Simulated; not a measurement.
**AlP: random displacements**

Theory: DFT PBEsol, scalar-relativistic, plane waves, PAW. The runs took a 420 eV cutoff, a Γ-centred 6×6×4 mesh and Gaussian smearing (0.05 eV). The mesh is coarse. No spin polarisation. Energies are free energies at this smearing, counted from the undisturbed cell; pressure is positive in compression.

Reference structure (as given, not relaxed at this level; this wurtzite form isn't the usual structure):

```
Al P
1.0
     3.86348    0.00000    0.00000
    -1.93174    3.34587    0.00000
     0.00000    0.00000    6.34144
Al P
2 2
Direct
  0.33333 0.66667 0.00007
  0.66667 0.33333 0.50007
  0.33333 0.66667 0.37493
  0.66667 0.33333 0.87493
```

The atoms are displaced (Å, in the unstrained cell):

```
atom ux uy uz
 Al1   0.019  -0.381  -0.186
 Al2   0.320   0.047   0.268
  P3  -0.247   0.228  -0.013
  P4  -0.093   0.106  -0.069
```

Strain (Voigt, engineering shear): (0.0105, -0.0107, 0.0216, -0.0293, 0.0460, -0.0355).

Task: What are the energy change, the stress and the forces?

Result: ΔE = 678.7 meV/atom; stress (xx, yy, zz, yz, xz, xy; compression positive) (15.81, 1.20, 7.73, -0.07, -8.40, 1.27) GPa.
| atom | Fx (eV/Å) | Fy | Fz |
| --- | --- | --- | --- |
| Al1 | -3.28 | 2.98 | 3.03 |
| Al2 | -1.57 | -1.09 | -3.20 |
| P3 | 2.02 | 0.64 | -1.47 |
| P4 | 2.83 | -2.52 | 1.63 |

Cost: 1 run of about 0.11 core-minutes, on Intel Xeon Processor @ 2.70GHz (shared hosts).